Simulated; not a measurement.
The system is BiO.

```
Bi O
1.0
     1.99990    1.15464    3.12233
    -1.99990    1.15464    3.12233
     0.00000   -2.30928    3.12233
Bi O
1 1
Direct
  0.00727 0.00727 0.00727
  0.26773 0.26773 0.26773
```

The cell comes from a database or a generator and needn't be the stable form of this composition.

- Program: an electronic-structure code
- Task: single point
- Functional: PBEsol
- Potentials or basis: all-electron LAPW, scalar-relativistic
- Cutoff: 295 eV (chosen from the basis error)
- Basis error allowed: 0.001 eV/atom
- k mesh: 8 × 8 × 8
- Occupations: fermi-dirac, width 0.05 eV
- Spin: no spin polarisation

On this cell: pressure -2.9 GPa; largest force 0.035 eV/Å; band gap on the k mesh none (metal or under the smearing width).

The same run follows on a disturbed copy (atoms moved at random, drawn with an rms of 0.05 Å):

```
CELL_PARAMETERS angstrom
1.99990 1.15464 3.12233
-1.99990 1.15464 3.12233
0.00000 -2.30928 3.12233
ATOMIC_POSITIONS crystal
Bi 0.01275 0.01341 0.99617
O 0.26991 0.27340 0.26041
```

Task: What changes?

Result: The energy (extrapolated to zero smearing) moves by +0.1 meV/atom; pressure -2.9 GPa; largest force 0.038 eV/Å; band gap on the k mesh none (metal or under the smearing width).

Forces on the atoms (eV/Å):
```
Bi  -0.006 -0.014  0.035
O    0.006  0.014 -0.035
```

Stress tensor (GPa, compression positive):
```
-3.01 -0.03 -0.04
-0.03 -2.87 -0.09
-0.04 -0.09 -2.80
```

Caveats: spin-orbit coupling is left out, which moves the levels of the heavy elements; an odd number of electrons without spin polarisation forces a metal; a magnetic or distorted state may lie lower.

Run times: of two timed runs behind this (PBEsol single point; inputs of 2 atoms), the shorter took 51 s of wall time and the longer 3.4 min, on one thread of Arm Neoverse V1. Launch command: `dft run input.yaml --threads 1 --pin off --max-ram 3072MiB --backend cpu --events-out ev --progress --plain --runs-dir out`. The hosts were shared, and the program was a development build.
